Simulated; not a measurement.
The system is Ba2HN.

```
N Ba H
1.0
     2.01300    1.16221    6.83100
    -2.01300    1.16221    6.83100
     0.00000   -2.32441    6.83100
N Ba H
1 2 1
Cartesian
  0.0000 0.0000 10.2465
  0.0000 0.0000 15.5739
  0.0000 0.0000 4.9191
  0.0000 0.0000 0.0000
```

The cell isn't the ideal one: another cell of the same crystal, with 4 atoms.

Base run:

* Program: an electronic-structure code
* Functional: PBEsol
* Potentials or basis: built-in PAW
* Cutoff: 420 eV (not typed: the program's choice for these potentials)
* k mesh: 8 × 8 × 8
* Occupations: gaussian, width 0.05 eV
* Spin: no spin polarisation

Its results: band gap on the k mesh 1.00 eV, indirect (least direct gap 1.32 eV); pressure -1.9 GPa; largest force 0.216 eV/Å.

Question: The run is repeated on the same cell with these changes: functional from PBEsol to PBE; occupations from gaussian, width 0.05 eV to gaussian, width 0.02 eV. What comes out?

Answer: Band gap on the k mesh 1.08 eV, indirect (least direct gap 1.38 eV); pressure 0.2 GPa; largest force 0.069 eV/Å.

Caveats: spin-orbit coupling is left out, which moves the levels of the heavy elements; the PAW data sets come from PBE, with cores solved anew for the run's functional, which leaves a small shift of forces and pressure (some runs).

A k mesh can miss the band edges.

Wall-clock times with 4 atoms in the input: PBEsol single point, 4.7 s; PBE single point, 4.9 s. They ran on 2 threads of Intel Xeon Platinum 8259CL (Skylake/Cascade Lake). The times give a sense of scale, and aren't a controlled comparison. The hosts were shared, and the program was a development build.
